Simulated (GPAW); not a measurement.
# W (Im-3m) in GPAW: notebook

Aim: see how the results for W move with the level of theory and the settings. Levels: RPBE+D4, revPBE+D3(BJ). Tasks: relaxation of cell and atoms.

Everything below comes from runs of GPAW 26.7.0. Logs are shortened: lines on timing, memory, paths and dates and some standing lists are left out, and cuts for length are marked. The log counts tension as positive stress, the text compression.

### Step 1. The crystal as given

The structure is cubic, space group Im-3m (No. 229). Conventional cell: a = 3.165 Å, b = 3.165 Å, c = 3.165 Å, α = 90.00°, β = 90.00°, γ = 90.00°. W (site symmetry m-3m) has 8 W at 2.74 Å as nearest neighbours.

### Step 2. Relaxation of cell and atoms, RPBE+D4

run.py reads:

```python
from ase import Atoms
from ase.calculators.mixing import SumCalculator
from ase.filters import FrechetCellFilter
from ase.io import write
from ase.optimize import BFGS
from dftd4.ase import DFTD4
from gpaw import GPAW, PW

atoms = Atoms(['W'],
              cell=[[-1.582345, 1.582345, 1.582345],
                    [1.582345, -1.582345, 1.582345],
                    [1.582345, 1.582345, -1.582345]],
              scaled_positions=[[0.0, 0.0, 0.0]],
              pbc=True)

calc = GPAW(mode=PW(600),
            xc='RPBE',
            kpts={'size': (12, 12, 12), 'gamma': True},
            occupations={'name': 'fermi-dirac', 'width': 0.05},
            nbands=16,
            convergence={'density': 1e-05, 'forces': 0.0001},
            maxiter=150,
            txt='gpaw.txt')
atoms.calc = SumCalculator([calc, DFTD4(method='rpbe')])
opt = BFGS(FrechetCellFilter(atoms), trajectory='relax.traj', logfile='-')
done = opt.run(fmax=0.02, steps=100)
calc.write('gs.gpw')
write('result.traj', atoms)
print('Converged:', done)
print('Cell:', atoms.cell.cellpar().round(4))
print('Volume:', round(atoms.get_volume(), 4))
print(atoms.get_scaled_positions().round(5))
```

Potentials or basis: the program's PAW data sets (release 1.2.1) made for this functional, pw.

Run with:

```bash
> OMP_NUM_THREADS=1 python run.py
```

gpaw.txt:

```text
__  _  _
 | _ |_)|_||  |
 |__||  | ||/\| - 26.7.0

Input parameters:
  mode=PW(ecut=600.0),
  convergence={'density': 1e-05, 'forces': 0.0001},
  kpts=MonkhorstPack(size=(12, 12, 12), gamma=True),
  maxiter=150,
  nbands=16,
  occupations=Occupations(name='fermi-dirac', width=0.05),
  xc=XC(name='RPBE')

Diagonalizing LCAO Hamiltonian
Converting LCAO to pw mode

       W

Atoms  # Å, Bohr magnetons
|   | symbol |        x |        y |        z |    initial magnetic moments |
|---|--------|----------|----------|----------|-----------------------------|
| 0 |      W | 0.000000 | 0.000000 | 0.000000 | ( 0.0000,  0.0000,  0.0000) |

Unit cell  # Å
| periodic |         x |         y |         z |  lengths |     angles |
|----------|-----------|-----------|-----------|----------|------------|
|      yes | -1.582345 |  1.582345 |  1.582345 | 2.740702 | 109.471221 |
|      yes |  1.582345 | -1.582345 |  1.582345 | 2.740702 | 109.471221 |
|      yes |  1.582345 |  1.582345 | -1.582345 | 2.740702 | 109.471221 |

Number of symmetries: 48
Symmetry operations  # r_c * U_cc + t_c -> r_c
|    | kind |            matrix            |
|----|------|------------------------------|
|  0 |  σ   |  1, 1, 1,  0, 0,-1,  0,-1, 0 |
|  1 |  C4  |  1, 1, 1,  0, 0,-1, -1, 0, 0 |
|  2 |  C2  |  1, 1, 1,  0,-1, 0,  0, 0,-1 |
|  3 |  S6  |  1, 1, 1,  0,-1, 0, -1, 0, 0 |
|  4 |  S6  |  1, 1, 1, -1, 0, 0,  0, 0,-1 |
|  5 |  C4  |  1, 1, 1, -1, 0, 0,  0,-1, 0 |
|  6 |  E   |  1, 0, 0,  0, 1, 0,  0, 0, 1 |
|  7 |  σ   |  1, 0, 0,  0, 1, 0, -1,-1,-1 |
|  8 |  σ   |  1, 0, 0,  0, 0, 1,  0, 1, 0 |
|  9 |  C3  |  1, 0, 0,  0, 0, 1, -1,-1,-1 |
| 10 |  C3  |  1, 0, 0, -1,-1,-1,  0, 1, 0 |
| 11 |  σ   |  1, 0, 0, -1,-1,-1,  0, 0, 1 |
| 12 |  σ   |  0, 1, 0,  1, 0, 0,  0, 0, 1 |
| 13 |  C2  |  0, 1, 0,  1, 0, 0, -1,-1,-1 |
| 14 |  C3  |  0, 1, 0,  0, 0, 1,  1, 0, 0 |
| 15 |  S4  |  0, 1, 0,  0, 0, 1, -1,-1,-1 |
| 16 |  S4  |  0, 1, 0, -1,-1,-1,  1, 0, 0 |
[... 133 lines left out ...]
convergence criteria:
- Maximum integral of absolute [dens]ity change: 1e-05 electrons / valence electron
- Maximum change in the atomic [forces] across last 2 cycles: 0.0001 eV/Ang OR
Maximum error relative to the maximum force is below inf
- Maximum [total energy] change in last 3 cyles: 0.0005 eV / valence electron
- Maximum integral of absolute [eigenst]ate change: 4e-08 eV^2 / valence electron
maximum number of iterations: 150

SCF iterations
|iter     | |      energy | eigst |  dens |force |
|---------|-|-------------|-------|-------|------|
|iter:   1| |  -11.235279 | -0.16 |       |      |
|iter:   2| |  -11.199904 | -3.32 | -1.22 |      |
|iter:   3| |  -11.025684 | -2.19 | -1.25 |      |
|iter:   4| |  -11.029690 | -3.69 | -1.94 |      |
|iter:   5| |  -11.030912c| -4.67 | -2.33 |      |
|iter:   6| |  -11.030908c| -6.66 | -3.74 |      |
|iter:   7| |  -11.030909c| -8.07c| -4.25 |      |
|iter:   8| |  -11.030909c| -8.41c| -5.12c|      |
|iter:   9| |  -11.030909c| -9.65c| -5.68c|-24.13c|

Converged in 9 steps
Energy contributions relative to reference atoms: (reference = -438784.907910)

Energy contributions:
  Kinetic:           8.483024
  Coulomb:         -10.036265
  Zero:              0.008931
  External:          0.000000
  Xc:               -9.484331
  Entropy:          -0.004535
  Spinorbit:         0.000000
  ----------------------------
  Free energy:     -11.033177
  Extrapolated:    -11.030909

dipole moment: (-5.897031, -5.897031, -5.897031)  # |e|*Ang

Fermi level: 14.619
Eigenvalues  # (at kpt = [-0.000, -0.000, -0.000])
| band index |      eig [eV] | occ [0-2] |
|------------|---------------|-----------|
|          0 |       -59.293 |     2.000 |
|          1 |       -23.122 |     2.000 |
|          2 |       -23.122 |     2.000 |
|          3 |       -23.122 |     2.000 |
|          4 |         5.133 |     2.000 |
|          5 |        13.493 |     2.000 |
[... 11 lines left out ...]
No gap
No difference between direct/indirect transitions

Stress tensor  # eV/Ang^3
|         x |         y |         z |
|-----------|-----------|-----------|
| -0.061604 |  0.000000 | -0.000000 |
|  0.000000 | -0.061604 |  0.000000 |
| -0.000000 |  0.000000 | -0.061604 |

Forces  # eV/Ang
|        x |        y |        z |
|----------|----------|----------|
| -0.00000 | -0.00000 | -0.00000 |  # W    0

Interpolating wave functions to new cell

       W

Atoms  # Å, Bohr magnetons
|   | symbol |        x |         y |         z |    initial magnetic moments |
|---|--------|----------|-----------|-----------|-----------------------------|
| 0 |      W | 0.000000 | -0.000000 | -0.000000 | ( 0.0000,  0.0000,  0.0000) |

Unit cell  # Å
| periodic |         x |         y |         z |  lengths |     angles |
|----------|-----------|-----------|-----------|----------|------------|
|      yes | -1.577523 |  1.577523 |  1.577523 | 2.732350 | 109.471221 |
|      yes |  1.577523 | -1.577523 |  1.577523 | 2.732350 | 109.471221 |
|      yes |  1.577523 |  1.577523 | -1.577523 | 2.732350 | 109.471221 |

Number of symmetries: 48
Symmetry operations  # r_c * U_cc + t_c -> r_c
|    | kind |            matrix            |
|----|------|------------------------------|
|  0 |  σ   |  1, 1, 1,  0, 0,-1,  0,-1, 0 |
|  1 |  C4  |  1, 1, 1,  0, 0,-1, -1, 0, 0 |
|  2 |  C2  |  1, 1, 1,  0,-1, 0,  0, 0,-1 |
|  3 |  S6  |  1, 1, 1,  0,-1, 0, -1, 0, 0 |
|  4 |  S6  |  1, 1, 1, -1, 0, 0,  0, 0,-1 |
|  5 |  C4  |  1, 1, 1, -1, 0, 0,  0,-1, 0 |
|  6 |  E   |  1, 0, 0,  0, 1, 0,  0, 0, 1 |
|  7 |  σ   |  1, 0, 0,  0, 1, 0, -1,-1,-1 |
|  8 |  σ   |  1, 0, 0,  0, 0, 1,  0, 1, 0 |
|  9 |  C3  |  1, 0, 0,  0, 0, 1, -1,-1,-1 |
| 10 |  C3  |  1, 0, 0, -1,-1,-1,  0, 1, 0 |
| 11 |  σ   |  1, 0, 0, -1,-1,-1,  0, 0, 1 |
| 12 |  σ   |  0, 1, 0,  1, 0, 0,  0, 0, 1 |
| 13 |  C2  |  0, 1, 0,  1, 0, 0, -1,-1,-1 |
| 14 |  C3  |  0, 1, 0,  0, 0, 1,  1, 0, 0 |
| 15 |  S4  |  0, 1, 0,  0, 0, 1, -1,-1,-1 |
| 16 |  S4  |  0, 1, 0, -1,-1,-1,  1, 0, 0 |
[... 133 lines left out ...]
convergence criteria:
- Maximum integral of absolute [dens]ity change: 1e-05 electrons / valence electron
- Maximum change in the atomic [forces] across last 2 cycles: 0.0001 eV/Ang OR
Maximum error relative to the maximum force is below inf
- Maximum [total energy] change in last 3 cyles: 0.0005 eV / valence electron
- Maximum integral of absolute [eigenst]ate change: 4e-08 eV^2 / valence electron
maximum number of iterations: 150

SCF iterations
|iter     | |      energy | eigst |  dens |force |
|---------|-|-------------|-------|-------|------|
|iter:   1| |  -11.022311 | -2.29 |       |      |
|iter:   2| |  -11.021979 | -5.53 | -2.39 |      |
|iter:   3| |  -11.020459c| -4.49 | -2.43 |      |
|iter:   4| |  -11.020494c| -6.25 | -3.38 |      |
|iter:   5| |  -11.020514c| -7.26 | -3.65 |      |
|iter:   6| |  -11.020514c| -8.18c| -5.00c|      |
|iter:   7| |  -11.020514c| -8.80c| -5.32c|-24.35c|

Converged in 7 steps
Energy contributions relative to reference atoms: (reference = -438784.907910)

Energy contributions:
  Kinetic:           9.861105
  Coulomb:         -11.198437
  Zero:              0.008997
  External:          0.000000
  Xc:               -9.689819
  Entropy:          -0.004722
  Spinorbit:         0.000000
  ----------------------------
  Free energy:     -11.022875
  Extrapolated:    -11.020514

dipole moment: (-5.878783, -5.878783, -5.878783)  # |e|*Ang

Fermi level: 14.789
Eigenvalues  # (at kpt = [-0.000, -0.000, -0.000])
| band index |      eig [eV] | occ [0-2] |
|------------|---------------|-----------|
|          0 |       -59.117 |     2.000 |
|          1 |       -22.932 |     2.000 |
|          2 |       -22.932 |     2.000 |
|          3 |       -22.932 |     2.000 |
|          4 |         5.245 |     2.000 |
|          5 |        13.641 |     2.000 |
[... 11 lines left out ...]
No gap
No difference between direct/indirect transitions

Stress tensor  # eV/Ang^3
|         x |         y |         z |
|-----------|-----------|-----------|
| -0.080872 | -0.000000 |  0.000000 |
| -0.000000 | -0.080872 |  0.000000 |
|  0.000000 |  0.000000 | -0.080872 |

Forces  # eV/Ang
|       x |        y |       z |
|---------|----------|---------|
| 0.00000 | -0.00000 | 0.00000 |  # W    0

Interpolating wave functions to new cell

       W

Atoms  # Å, Bohr magnetons
|   | symbol |        x |        y |        z |    initial magnetic moments |
|---|--------|----------|----------|----------|-----------------------------|
| 0 |      W | 0.000000 | 0.000000 | 0.000000 | ( 0.0000,  0.0000,  0.0000) |

Unit cell  # Å
| periodic |         x |         y |         z |  lengths |     angles |
|----------|-----------|-----------|-----------|----------|------------|
|      yes | -1.578713 |  1.578713 |  1.578713 | 2.734412 | 109.471221 |
|      yes |  1.578713 | -1.578713 |  1.578713 | 2.734412 | 109.471221 |
|      yes |  1.578713 |  1.578713 | -1.578713 | 2.734412 | 109.471221 |

Number of symmetries: 48
Symmetry operations  # r_c * U_cc + t_c -> r_c
|    | kind |            matrix            |
|----|------|------------------------------|
|  0 |  σ   |  1, 1, 1,  0, 0,-1,  0,-1, 0 |
|  1 |  C4  |  1, 1, 1,  0, 0,-1, -1, 0, 0 |
|  2 |  C2  |  1, 1, 1,  0,-1, 0,  0, 0,-1 |
|  3 |  S6  |  1, 1, 1,  0,-1, 0, -1, 0, 0 |
|  4 |  S6  |  1, 1, 1, -1, 0, 0,  0, 0,-1 |
|  5 |  C4  |  1, 1, 1, -1, 0, 0,  0,-1, 0 |
|  6 |  E   |  1, 0, 0,  0, 1, 0,  0, 0, 1 |
|  7 |  σ   |  1, 0, 0,  0, 1, 0, -1,-1,-1 |
|  8 |  σ   |  1, 0, 0,  0, 0, 1,  0, 1, 0 |
|  9 |  C3  |  1, 0, 0,  0, 0, 1, -1,-1,-1 |
| 10 |  C3  |  1, 0, 0, -1,-1,-1,  0, 1, 0 |
| 11 |  σ   |  1, 0, 0, -1,-1,-1,  0, 0, 1 |
| 12 |  σ   |  0, 1, 0,  1, 0, 0,  0, 0, 1 |
| 13 |  C2  |  0, 1, 0,  1, 0, 0, -1,-1,-1 |
| 14 |  C3  |  0, 1, 0,  0, 0, 1,  1, 0, 0 |
| 15 |  S4  |  0, 1, 0,  0, 0, 1, -1,-1,-1 |
| 16 |  S4  |  0, 1, 0, -1,-1,-1,  1, 0, 0 |
[... 133 lines left out ...]
convergence criteria:
- Maximum integral of absolute [dens]ity change: 1e-05 electrons / valence electron
- Maximum change in the atomic [forces] across last 2 cycles: 0.0001 eV/Ang OR
Maximum error relative to the maximum force is below inf
- Maximum [total energy] change in last 3 cyles: 0.0005 eV / valence electron
- Maximum integral of absolute [eigenst]ate change: 4e-08 eV^2 / valence electron
maximum number of iterations: 150

SCF iterations
|iter     | |      energy | eigst |  dens |force |
|---------|-|-------------|-------|-------|------|
|iter:   1| |  -11.023389 | -3.44 |       |      |
|iter:   2| |  -11.023373 | -6.70 | -3.00 |      |
|iter:   3| |  -11.023324c| -5.71 | -3.04 |      |
|iter:   4| |  -11.023331c| -7.46c| -3.98 |      |
|iter:   5| |  -11.023333c| -8.48c| -4.26 |      |
|iter:   6| |  -11.023333c| -9.63c| -5.58c|      |
|iter:   7| |  -11.023333c|-10.03c| -5.93c|-25.12c|

Converged in 7 steps
Energy contributions relative to reference atoms: (reference = -438784.907910)

Energy contributions:
  Kinetic:           9.518370
  Coulomb:         -10.909690
  Zero:              0.009064
  External:          0.000000
  Xc:               -9.638739
  Entropy:          -0.004677
  Spinorbit:         0.000000
  ----------------------------
  Free energy:     -11.025672
  Extrapolated:    -11.023333

dipole moment: (-5.883292, -5.883292, -5.883292)  # |e|*Ang

Fermi level: 14.747
Eigenvalues  # (at kpt = [-0.000, -0.000, -0.000])
| band index |      eig [eV] | occ [0-2] |
|------------|---------------|-----------|
|          0 |       -59.161 |     2.000 |
|          1 |       -22.979 |     2.000 |
|          2 |       -22.979 |     2.000 |
|          3 |       -22.979 |     2.000 |
|          4 |         5.217 |     2.000 |
|          5 |        13.604 |     2.000 |
[... 11 lines left out ...]
No gap
No difference between direct/indirect transitions

Stress tensor  # eV/Ang^3
|         x |         y |         z |
|-----------|-----------|-----------|
| -0.076050 |  0.000000 |  0.000000 |
|  0.000000 | -0.076050 |  0.000000 |
|  0.000000 |  0.000000 | -0.076050 |

Forces  # eV/Ang
|        x |        y |        z |
|----------|----------|----------|
| -0.00000 | -0.00000 | -0.00000 |  # W    0

# Writing to gs.gpw (mode='')
```

It took 21 s on 1 thread of Arm Neoverse V2, shared host; peak memory 0.17 GiB.

What came out:

```yaml
Free_energy: -12.2509 eV
Relaxed_volume: 15.74 Å³/atom
Relaxed_cell: a = 2.734 Å, b = 2.734 Å, c = 2.734 Å, α = 109.47°, β = 109.47°, γ = 109.47°
Space_group_after_relaxing_to_0.05_Å: Im-3m (No. 229)
Energy_gained_by_relaxing: 0.6 meV/atom
Ionic_steps: 3
Pressure_after_relaxing: 0.0 GPa
Band_gap_on_the_k_mesh: none (metal or under the smearing width)
Dispersion_energy_per_atom: -1.225 eV
```

Step by step:
```csv
step,energy change (eV),largest force (eV/Å),pressure (GPa),volume (Å³)
1,0.0000,0.0000,-2.16,15.85
2,-0.0005,0.0000,0.72,15.70
3,-0.0006,0.0000,-0.01,15.74
```

Final structure:
```yaml
crystal:
  lattice:
    - [-1.57871, 1.57871, 1.57871]
    - [1.57871, -1.57871, 1.57871]
    - [1.57871, 1.57871, -1.57871]
  atoms:
    - { symbol: W, position: [0.00000, 0.00000, 0.00000] }
```

Levels at points of the mesh, in eV from the Fermi level:
```tsv
k point	band 5	band 6	band 7	band 8	band 9	band 10
(0.00, 0.00, 0.00)	-9.53	-1.14	-1.14	-1.14	2.36	2.36
(0.50, 0.50, 0.00)	-6.20	-3.50	0.76	2.27	3.25	6.30
(0.50, 0.50, 0.50)	-5.78	-5.78	5.30	5.30	5.30	8.41
```

Caveat: the real-space grid changes only in steps as the cell moves; pairwise dispersion overbinds metals, which lowers pressure and volume. Spin-orbit coupling is left out, which matters for the levels of W.

### Step 3. Relaxation of cell and atoms, revPBE+D3(BJ)

run.py reads:

```python
from ase.calculators.mixing import SumCalculator
from ase.filters import FrechetCellFilter
from ase.io import read, write
from ase.optimize import FIRE
from dftd3.ase import DFTD3
from gpaw import GPAW, PW

atoms = read('POSCAR')

calc = GPAW(mode=PW(600),
            xc='revPBE',
            kpts={'size': (12, 12, 12), 'gamma': True},
            occupations={'name': 'fermi-dirac', 'width': 0.05},
            nbands=16,
            convergence={'density': 1e-05, 'forces': 0.0001},
            maxiter=150,
            txt='gpaw.txt')
atoms.calc = SumCalculator([calc, DFTD3(method='revpbe', damping='d3bj')])
opt = FIRE(FrechetCellFilter(atoms), trajectory='relax.traj', logfile='-')
done = opt.run(fmax=0.01, steps=60)
calc.write('gs.gpw')
write('result.traj', atoms)
print('Converged:', done)
print('Cell:', atoms.cell.cellpar().round(4))
print('Volume:', round(atoms.get_volume(), 4))
print(atoms.get_scaled_positions().round(5))
```

POSCAR reads:

```
W
1.0
   -1.5823450000      1.5823450000      1.5823450000
    1.5823450000     -1.5823450000      1.5823450000
    1.5823450000      1.5823450000     -1.5823450000
W
1
Direct
    0.0000000000      0.0000000000      0.0000000000
```

Potentials or basis: the program's PAW data sets (release 1.2.1) made for this functional, pw.

Run with:

```bash
> OMP_NUM_THREADS=1 python run.py
```

gpaw.txt:

```text
__  _  _
 | _ |_)|_||  |
 |__||  | ||/\| - 26.7.0

Input parameters:
  mode=PW(ecut=600.0),
  convergence={'density': 1e-05, 'forces': 0.0001},
  kpts=MonkhorstPack(size=(12, 12, 12), gamma=True),
  maxiter=150,
  nbands=16,
  occupations=Occupations(name='fermi-dirac', width=0.05),
  xc=XC(name='revPBE')

Diagonalizing LCAO Hamiltonian
Converting LCAO to pw mode

       W

Atoms  # Å, Bohr magnetons
|   | symbol |        x |        y |        z |    initial magnetic moments |
|---|--------|----------|----------|----------|-----------------------------|
| 0 |      W | 0.000000 | 0.000000 | 0.000000 | ( 0.0000,  0.0000,  0.0000) |

Unit cell  # Å
| periodic |         x |         y |         z |  lengths |     angles |
|----------|-----------|-----------|-----------|----------|------------|
|      yes | -1.582345 |  1.582345 |  1.582345 | 2.740702 | 109.471221 |
|      yes |  1.582345 | -1.582345 |  1.582345 | 2.740702 | 109.471221 |
|      yes |  1.582345 |  1.582345 | -1.582345 | 2.740702 | 109.471221 |
[... 231 lines left out ...]
       W

Atoms  # Å, Bohr magnetons
|   | symbol |         x |        y |         z |    initial magnetic moments |
[... 1436 lines left out ...]
|-----------|-----------|-----------|
| -0.079310 |  0.000000 |  0.000000 |
|  0.000000 | -0.079310 | -0.000000 |
|  0.000000 | -0.000000 | -0.079310 |

Forces  # eV/Ang
|        x |        y |       z |
|----------|----------|---------|
| -0.00000 | -0.00000 | 0.00000 |  # W    0

Interpolating wave functions to new cell

       W
[... 226 lines left out ...]
Stress tensor  # eV/Ang^3
|         x |         y |         z |
|-----------|-----------|-----------|
| -0.079791 |  0.000000 |  0.000000 |
|  0.000000 | -0.079791 | -0.000000 |
|  0.000000 | -0.000000 | -0.079791 |

Forces  # eV/Ang
|        x |        y |       z |
|----------|----------|---------|
| -0.00000 | -0.00000 | 0.00000 |  # W    0

Interpolating wave functions to new cell

       W
[... 467 lines left out ...]
Stress tensor  # eV/Ang^3
|         x |         y |         z |
|-----------|-----------|-----------|
| -0.081329 |  0.000000 |  0.000000 |
|  0.000000 | -0.081329 | -0.000000 |
|  0.000000 | -0.000000 | -0.081329 |

Forces  # eV/Ang
|        x |       y |       z |
|----------|---------|---------|
| -0.00000 | 0.00000 | 0.00000 |  # W    0

Interpolating wave functions to new cell

       W
[... 476 lines left out ...]
Forces  # eV/Ang
|        x |       y |        z |
|----------|---------|----------|
| -0.00000 | 0.00000 | -0.00000 |  # W    0

# Writing to gs.gpw (mode='')
```

Wall time 62 s (1 thread of Arm Neoverse V2, shared host); peak memory 0.22 GiB.

What came out:

- Free energy: -12.3912 eV
- Relaxed volume: 15.63 Å³/atom
- Relaxed cell: a = 2.728 Å, b = 2.728 Å, c = 2.728 Å, α = 109.47°, β = 109.47°, γ = 109.47°
- Space group after relaxing (to 0.05 Å): Im-3m (No. 229)
- Energy gained by relaxing: 2.8 meV/atom
- Ionic steps: 12
- Pressure after relaxing: 0.0 GPa
- Band gap on the k mesh: none (metal or under the smearing width)
- Dispersion energy per atom: -1.268 eV

Step by step:
```tsv
step	energy change (eV)	largest force (eV/Å)	pressure (GPa)	volume (Å³)
1	0.0000	0.0000	-4.33	15.85
2	-0.0028	0.0000	-0.32	15.65
3	-0.0001	0.0000	4.20	15.43
4	-0.0013	0.0000	3.19	15.48
5	-0.0025	0.0000	1.43	15.56
6	-0.0028	0.0000	-0.63	15.66
7	-0.0028	0.0000	-0.59	15.66
8	-0.0028	0.0000	-0.52	15.65
9	-0.0028	0.0000	-0.42	15.65
10	-0.0028	0.0000	-0.29	15.64
11	-0.0028	0.0000	-0.15	15.64
12	-0.0028	0.0000	0.00	15.63
```

Final structure:
```
W
1.0
    -1.57504    1.57504    1.57504
     1.57504   -1.57504    1.57504
     1.57504    1.57504   -1.57504
W
1
Direct
  0.00000 0.00000 0.00000
```

Caveat: the real-space grid changes only in steps as the cell moves; pairwise dispersion overbinds metals, which lowers pressure and volume. The run has no spin-orbit coupling, so splittings on W are missing.
